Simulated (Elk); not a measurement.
CuI in Elk: the effect of functional

Crystal: CuI.

```
CELL_PARAMETERS angstrom
4.09020 0.00000 0.00000
0.00000 4.09020 0.00000
0.00000 0.00000 6.55146
ATOMIC_POSITIONS crystal
I 0.00000 0.50000 0.74303
I 0.50000 0.00000 0.25697
Cu 0.00000 0.00000 0.00000
Cu 0.50000 0.50000 0.00000
```

Measurements of this composition are mostly on another form, of space group No. 216.

Alike in all runs:

- Program: Elk 11.2.3 (patched build)
- Task: band structure
- Potentials or basis: APW+lo
- rgkmax: 8
- k mesh: 7 × 7 × 4
- Occupations: fermi-dirac, width 0.05 eV
- Spin: no spin polarisation

Problem. One run gave: gap on the mesh 1.40 eV. Which functional did it use?
A. LDA
B. PBEsol
C. TB-mBJ

Solution. A.

```csv
functional,gap on the mesh (eV)
PBEsol,1.48
LDA,1.40
TB-mBJ,2.63
```

Caveats: spin-orbit coupling is left out, which moves the levels of the heavy elements; some core charge leaks from the spheres; this is a model potential without an energy functional, so only levels have meaning (some runs).

Wall times with 4 atoms in the input: LDA band structure, 41 s; PBEsol band structure, 44 s; TB-mBJ band structure, 6.9 min. They ran on 8 threads of AMD EPYC 7R43 (Zen 3). Launch command: `OMP_NUM_THREADS=8 elk`. The times give a sense of scale, and aren't a controlled comparison. The hosts were shared, so the times are rough.
